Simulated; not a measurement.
# LaP2Ru2 (I4/mmm): reference runs

Reference runs on LaP2Ru2: the cell as given and a disturbed copy.

Everything below comes from runs of the program. Logs are shortened: lines on timing, memory, paths and dates and some standing lists are left out, and cuts for length are marked.

### Step 1. Starting point

The structure is tetragonal, space group I4/mmm (No. 139). Conventional cell: a = 4.025 Å, b = 4.025 Å, c = 10.951 Å, α = 90.00°, β = 90.00°, γ = 90.00°. La (site symmetry 4/mmm) has 8 P at 3.26 Å and 8 Ru at 3.40 Å as nearest neighbours. Around Ru (site symmetry -4m2) lie 4 P at 2.32 Å. Around P (site symmetry 4mm) lie 4 Ru at 2.32 Å.

The cell is a database's computed one.

### Step 2. Single point, PBE

Contents of input.yaml:

```yaml
crystal:
  lattice:
    - [-2.0127148974, 2.0127148974, 5.4756243684]
    - [2.0127148974, -2.0127148974, 5.4756243684]
    - [2.0127148974, 2.0127148974, -5.4756243684]
  atoms:
    - { symbol: La, position: [0.0, 0.0, 0.0] }
    - { symbol: Ru, position: [0.25, 0.75, 0.5] }
    - { symbol: Ru, position: [0.75, 0.25, 0.5] }
    - { symbol: P, position: [0.35491024, 0.35491024, 0.0] }
    - { symbol: P, position: [0.64508976, 0.64508976, 0.0] }
hamiltonian:
  xc: pbe
  pseudopotentials: { kind: paw }
kpoints:
  mp_grid: { grid: [9, 9, 9] }
scf:
  occupations: { method: fermi_dirac, width: 0.05 }
output:
  forces: true
  stress: true
  eigenvalues: true
```

Potentials or basis: built-in PAW.

Launch:

```console
$ dft run input.yaml --threads 2 --pin off --max-ram 5120MiB --backend cpu --events-out ev --progress --plain --runs-dir out
```

Log:

```text
Warning: RAYON_NUM_THREADS=2 ignored (pool sized by the plan → 2); use --threads N
basis.fft_grid_basis auto: the FFT boxes are laid along the combinations [[1, 0, 1], [0, 1, 1], [0, 0, 1]] of the cell's own vectors, 4.025, 4.025 and 6.171 Å long. The dense box has 27×27×45 points. Along the cell's own vectors, as sized, it would have 45×45×45, 2.78 times as many. Of the 16 symmetry operations that the crystal satisfies within crystal.symmetry.tolerance (time reversal apart; of a slab, those that keep its plane) the dense box along the cell's own vectors carries 16, and the one as laid loses 12 of those. basis.fft_grid_basis: typed keeps the cell's own vectors: state it where this run's energies or levels are differenced outside the engine with another run's, or held beside a run that keeps those vectors.
Engine: dft, x86_64-unknown-linux-gnu
Pseudopotentials: kind: paw
Pseudopotential: La, paw, valence charge 11, recommended cutoff 420 eV (normal), La.paw
Pseudopotential: Ru, paw, valence charge 16, recommended cutoff 420 eV (normal), Ru.paw
Pseudopotential: P, paw, valence charge 5, recommended cutoff 420 eV (normal), P.paw
Functional definition: PBE
  parameter kappa = 0.804
  parameter beta = 0.06672455060314922
  exchange = pbe_x(kappa = kappa, mu = beta*pi^2/3)
  correlation = pbe_c(beta = beta)
Crystal: 5 atoms, lattice volume = 88.727 Å³
Basis set: ecut = 420 eV, 1743 PW (Γ), FFT grids on a1+a3, a2+a3, a3, exchange–correlation on 54×54×90 points (8 copies of the dense FFT grid, shifted against one another)
Bands: 32, of which v1, the nominal top of the filled ones, is band 27 counted from 1 (26 counted from 0)
Symmetry: 16 space group operations
Space group: I4/mmm (ITA 139), of the structure as read, at distance tolerance 4.5e-5 Å
k-points: 75 of 729
Non-local potential: La, projectors of the file, l = 0: 3, l = 1: 2, l = 2: 2, l = 3: 3
Non-local potential: Ru, projectors of the file, l = 0: 3, l = 1: 2, l = 2: 2, l = 3: 1
Non-local potential: P, projectors of the file, l = 0: 2, l = 1: 2, l = 2: 2
PAW form: soft (Blöchl's): semilocal exchange-correlation on the pseudo side does not see the compensation charge
PAW one-centre angular grid: La, 590 points (default); XC on 64 Gauss nodes
PAW one-centre angular grid: Ru, 590 points (default); XC on 64 Gauss nodes
PAW one-centre angular grid: P, 110 points (default); XC on 64 Gauss nodes
Initial density: superposition of atomic densities (neutral atoms: chi_scale 0, normalization atom), corrected by the library's trained network
Initial wavefunctions: pseudopotential atomic-orbital guess
Functional: x = pbe(κ = 0.804, μ = 0.2195149727645171), c = pbe(β = 0.06672455060314922)
SCF iter   1: F=—  HF=-19524.079624 eV  |F-HF|=—  |Δ(HF+E_count)|=         —  Δρ=2.99e-3  dr2=7.74e-3  ethr=1.77e-3  ⟨swp⟩=6.6  Hψ=9505  notcnv=0
preconditioner: auto → Kerker (q_TF=auto, 2.504 Å⁻¹)  [metal: Δε(μ)=0.054 eV  Ē_g=7.851 eV  σ=0.050 eV  W_gap=0.27  n_scr=32 (ndim 8)  ℏωp=23.3 eV  f_vac=0.000  D(μ)=2.88/eV (n_scr^D=24)]
SCF iter   2: F=—  HF=-19524.079746 eV  |F-HF|=—  |Δ(HF+E_count)|=   1.23e-4  Δρ=1.69e-3  dr2=2.41e-3  ethr=1.46e-5  ⟨swp⟩=2.7  Hψ=4841  notcnv=0
SCF iter   3: F=—  HF=-19524.079729 eV  |F-HF|=—  |Δ(HF+E_count)|=   1.78e-5  Δρ=3.64e-4  dr2=1.50e-4  ethr=4.54e-6  ⟨swp⟩=2.0  Hψ=4205  notcnv=0
SCF iter   4: F=—  HF=-19524.079717 eV  |F-HF|=—  |Δ(HF+E_count)|=   1.20e-5  Δρ=1.27e-4  dr2=3.45e-5  ethr=2.82e-7  ⟨swp⟩=2.0  Hψ=4080  notcnv=0
SCF iter   5: F=—  HF=-19524.079746 eV  |F-HF|=—  |Δ(HF+E_count)|=   2.97e-5  Δρ=4.06e-5  dr2=2.53e-6  ethr=6.51e-8  ⟨swp⟩=2.2  Hψ=3136  notcnv=0
SCF iter   6: F=—  HF=-19524.079746 eV  |F-HF|=—  |Δ(HF+E_count)|=   1.31e-9  Δρ=1.11e-5  dr2=2.50e-7  ethr=4.77e-9  ⟨swp⟩=2.1  Hψ=3564  notcnv=0
SCF iter   7: F=-19524.079746 eV  HF=-19524.079746 eV  |F-HF|=2.58e-9  |Δ(HF+E_count)|=   2.09e-8  Δρ=3.04e-6  dr2=9.35e-9  ethr=1.89e-10  ⟨swp⟩=7.7  Hψ=10439  notcnv=0
SCF 1 converged in 7 iterations: F = -19524.079746 eV  dr2 = 9.35e-9
SCF converged after 7 iterations
Free energy (F): -19524.079746 eV
Harris-Foulkes:  -19524.079746 eV  (|F-HF|=2.58e-9)
Internal energy: -19524.055980 eV  (E = F + TS)
E sigma→0 (E₀):  -19524.067863 eV
Entropy (-TS):   -0.023767 eV (-4.753 meV/atom)
Fermi energy:    15.525365 eV
--- Per-component energies (eV) ---
  E_band       = -274.103869
  E_kinetic    = 1374.363196
  E_local      = -4850.807182  (includes V_loc(G=0)·N_el)
  E_nonlocal   = 850.878498
  E_hartree    = 1815.250374
  E_xc         = -648.181400
  E_vxc        = -754.024954  (∫ρ·V_xc dr)
  E_paw        = -13478.809581  (= ΣΔE_a)
  E_vpaw       = -525.010805  (= ΣTr[D̂ρ^β])
  E_aug_tail   = -0.000353  (compensation charges beyond the density's cutoff)
  E_ewald      = -4586.749532
  E_smearing   = -0.023767  (= −TS)
  E_closure    = 0.000000  (closes the sum)
  Σ components = -19524.079746   (vs F -19524.079746, Δ=0.00e0)
--- Forces (eV/Å), atoms counted from 1 ---
  atom   1  La     0.00000000    -0.00000000     0.00000000
  atom   2  Ru    -0.00000000     0.00000000    -0.00000000
  atom   3  Ru     0.00000000     0.00000000     0.00000000
  atom   4  P      0.00000000     0.00000000     0.38194225
  atom   5  P     -0.00000000     0.00000000    -0.38194225
  max |Σ_I F_I| component: 5.55e-17 eV/Å
--- Stress (GPa, compression-positive) ---
        2.376877       0.000000       0.000000
        0.000000       2.376877      -0.000000
        0.000000       0.000000       1.484273
  P = ⅓ Tr σ = 2.0793 GPa (20.793 kbar)
--- Band table (eV; the first three rows and the last of 75) ---
  k-point 0: bands = ["-57.1866", "-57.1262", "-27.4553", "-27.4553", "-27.1506", "-27.1506", "-27.1348", "-27.0565", "-17.1872", "-1.0342", "-0.7824", "-0.7824", "2.9296", "4.4635", "8.9654", "10.2392", "10.2392", "10.8390", "10.9608", "11.9118", "11.9118", "13.8420", "14.1297", "14.7038", "14.8503", "14.8503", "15.1454", "16.7081", "17.0133", "17.0133", "17.4548", "17.5221"]
  k-point 1: bands = ["-57.1830", "-57.1298", "-27.4611", "-27.4165", "-27.1928", "-27.1468", "-27.1300", "-27.0609", "-17.1798", "-1.0151", "-0.8696", "-0.8291", "3.1625", "4.4962", "9.1985", "9.9509", "10.3944", "10.8338", "11.1003", "11.5044", "12.1762", "13.7243", "14.1465", "14.5064", "14.6216", "14.6818", "15.1435", "16.4975", "16.6872", "17.1490", "17.4962", "17.5513"]
  k-point 2: bands = ["-57.1741", "-57.1387", "-27.4757", "-27.3174", "-27.2987", "-27.1370", "-27.1179", "-27.0719", "-17.1611", "-1.0342", "-0.9699", "-0.9448", "3.6731", "4.5832", "9.1476", "10.1920", "10.5505", "10.7951", "10.8477", "11.5914", "12.3942", "13.4151", "13.8318", "13.9769", "14.2047", "14.2598", "15.3864", "16.0474", "16.8259", "17.3682", "17.3801", "17.5984"]
  k-point 74: bands = ["-57.1847", "-57.1281", "-27.4473", "-27.4463", "-27.1610", "-27.1599", "-27.1327", "-27.0587", "-17.1806", "-1.1474", "-0.8468", "-0.7677", "3.7408", "3.9587", "9.1843", "9.9409", "10.0386", "10.8076", "10.9621", "11.6773", "11.7715", "13.0693", "14.4900", "14.7731", "15.2625", "15.6900", "16.3720", "16.7063", "16.9936", "17.0609", "17.3501", "17.4620"]
```

Wall time 6.5 s (2 threads of Intel Xeon at 2.70GHz, shared host); peak memory 0.51 GiB.

What came out:

```yaml
Free_energy: -19524.0797 eV
Pressure: 2.1 GPa
Largest_force: 0.382 eV/Å
Band_gap_on_the_k_mesh: none (metal or under the smearing width)
```

Forces on the atoms (eV/Å):
```
La   0.000  0.000  0.000
Ru   0.000  0.000  0.000
Ru   0.000  0.000  0.000
P    0.000  0.000  0.382
P    0.000  0.000 -0.382
```

Stress tensor (GPa, compression positive):
```
2.38 0.00 0.00
0.00 2.38 0.00
0.00 0.00 1.48
```

The run has no spin-orbit coupling, so splittings on La are missing.

### Step 3. Single point, PBE (atoms moved at random, drawn with an rms of 0.05 Å)

Contents of input.yaml:

```yaml
crystal:
  lattice:
    - [-2.0127148974, 2.0127148974, 5.4756243684]
    - [2.0127148974, -2.0127148974, 5.4756243684]
    - [2.0127148974, 2.0127148974, -5.4756243684]
  atoms:
    - { symbol: La, position: [-0.002757, -0.012967, -0.011096] }
    - { symbol: Ru, position: [0.250726, 0.744559, 0.49722] }
    - { symbol: Ru, position: [0.748275, 0.245982, 0.496931] }
    - { symbol: P, position: [0.351669, 0.36783, 0.0122] }
    - { symbol: P, position: [0.650369, 0.652995, 0.010462] }
hamiltonian:
  xc: pbe
  pseudopotentials: { kind: paw }
kpoints:
  mp_grid: { grid: [9, 9, 9] }
scf:
  occupations: { method: fermi_dirac, width: 0.05 }
output:
  forces: true
  stress: true
  eigenvalues: true
  write_density: true
  write_potential: true
  elf: true
  volumetric_format: npy
```

Potentials or basis: built-in PAW.

Launch:

```console
$ dft run input.yaml --threads 2 --pin off --max-ram 5120MiB --backend cpu --events-out ev --progress --plain --runs-dir out
```

Log:

```text
Warning: RAYON_NUM_THREADS=2 ignored (pool sized by the plan → 2); use --threads N
[... 6 set-up lines as earlier in the session ...]
[... 57 lines left out ...]
  atom   5  P     -0.43467039    -0.12609918    -0.77472301
  max |Σ_I F_I| component: 3.17e-6 eV/Å
--- Stress (GPa, compression-positive) ---
        3.634735      -0.000717      -0.775929
       -0.000717       2.957681       0.427847
       -0.775929       0.427847       2.597515
  P = ⅓ Tr σ = 3.0633 GPa (30.633 kbar)
--- Band table (eV; the first three rows and the last of 365) ---
  k-point 0: bands = ["-57.2007", "-57.1402", "-27.4851", "-27.4762", "-27.1859", "-27.1706", "-27.1358", "-27.0561", "-17.1865", "-1.0366", "-0.7802", "-0.7797", "2.9046", "4.4217", "8.9803", "10.1736", "10.2084", "10.8263", "10.9286", "11.8815", "11.8895", "13.8408", "14.1639", "14.6954", "14.8248", "14.8423", "15.1174", "16.6784", "17.0393", "17.0462", "17.4568", "17.5266"]
  k-point 1: bands = ["-57.1972", "-57.1437", "-27.4871", "-27.4411", "-27.2191", "-27.1753", "-27.1310", "-27.0610", "-17.1791", "-1.0177", "-0.8671", "-0.8255", "3.1373", "4.4577", "9.2070", "9.9180", "10.3539", "10.7905", "11.0712", "11.4890", "12.1508", "13.7143", "14.1821", "14.4693", "14.6016", "14.6623", "15.1423", "16.5413", "16.6670", "17.1720", "17.4992", "17.5524"]
  k-point 2: bands = ["-57.1882", "-57.1526", "-27.5015", "-27.3426", "-27.3233", "-27.1671", "-27.1188", "-27.0719", "-17.1605", "-1.0305", "-0.9730", "-0.9406", "3.6521", "4.5515", "9.1216", "10.2021", "10.5027", "10.7510", "10.8156", "11.5634", "12.3777", "13.3883", "13.8709", "13.9293", "14.1795", "14.2420", "15.4050", "16.0845", "16.8099", "17.3711", "17.3935", "17.5975"]
  k-point 364: bands = ["-57.1820", "-57.1587", "-27.4993", "-27.3845", "-27.2856", "-27.1689", "-27.1125", "-27.0795", "-17.1496", "-1.1630", "-0.9586", "-0.9361", "3.9685", "4.5217", "9.1615", "10.0812", "10.4905", "10.9126", "10.9894", "11.8138", "12.1862", "13.0371", "13.3795", "13.6782", "14.1032", "14.2601", "15.5849", "16.3900", "16.6275", "17.0908", "17.4250", "17.5264"]
```

It took 88 s on 2 threads of Intel Xeon at 2.70GHz, shared host; peak memory 1 GiB.

Results:

| Item | Value |
| --- | --- |
| Free energy | -19524.0187 eV |
| Pressure | 3.1 GPa |
| Largest force | 1.037 eV/Å |
| Band gap on the k mesh | none (metal or under the smearing width) |

Forces in eV/Å, atoms in the order of the input:
```
La   0.168  0.012  0.096
Ru   0.802  0.002 -0.039
Ru   0.330  0.026  0.152
P   -0.865  0.086  0.565
P   -0.435 -0.126 -0.775
```
